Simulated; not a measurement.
The system is ZrTiN2.

```
Zr Ti N
1.0
     1.57391    0.90870    5.11815
    -1.57391    0.90870    5.11815
     0.00000   -1.81740    5.11815
Zr Ti N
1 1 2
Direct
  0.50000 0.50000 0.50000
  0.00000 0.00000 0.00000
  0.25633 0.25633 0.25633
  0.74367 0.74367 0.74367
```

The cell comes from a database or a generator and needn't be the stable form of this composition.

Program: an electronic-structure code. Alike in all runs: task single point; level HSE06 form with a typed share of exact exchange; potentials or basis built-in PAW; no spin polarisation; cell as given; k mesh 5 × 5 × 5; cutoff (eV) 420; smearing fermi-dirac 0.05 eV; the mesh is coarse, so values aren't converged.

**Question.** Order these runs on this cell by their pressure, lowest first.
A. share of exact exchange 0.3
B. share of exact exchange 0.4
C. share of exact exchange 0.5

**Answer.** C (-16.1 GPa), B (-13.6 GPa), A (-11.1 GPa).

Caveats: all runs use coarse meshes; the PAW data sets come from PBE, with cores solved anew for the run's functional, which leaves a small shift of forces and pressure; the thresholds are loose for stress.

Run times: 3 timed runs behind this (inputs of 4 atoms) took 54 to 55 s of wall time each, on 2 threads of Intel Xeon at 2.7 GHz. Launch command: `dft run input.yaml --threads 2 --pin off --max-ram 5632MiB --backend cpu --events-out ev --progress --plain --runs-dir out`. The hosts were shared, so the times are rough. The program was a development build.
